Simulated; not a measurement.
## Electric field gradients in LiScS2

All numbers below come from DFT PBE, scalar-relativistic, plane waves, PAW. Plane waves to 420 eV; Γ-centred k mesh 9×9×9; fixed occupations. No spin polarisation.

The cell, relaxed at this level:
```
Li Sc S
1.0
     1.84716    1.06646    6.08740
    -1.84716    1.06646    6.08740
     0.00000   -2.13291    6.08740
Li Sc S
1 1 2
Cartesian
  0.0000 0.0000 0.0000
  0.0000 0.0000 9.1311
  0.0000 0.0000 13.7555
  0.0000 0.0000 4.5067
```

Give V_zz (10²¹ V/m²) and the asymmetry η at each distinct site.

## Answers

| atom | V_zz | η |
| --- | --- | --- |
| Li (atom 1) | 0.004 | 0.00 |
| Sc (atom 2) | 0.016 | 0.00 |
| S (atom 3) | -0.252 | 0.00 |

Whether LiScS2 exists in this form wasn't checked.

Time and hardware: the run behind this (4 atoms in its input, 2 SCF iterations) took 2.5 s of wall time on one thread (processor not recorded). The program was a development build.
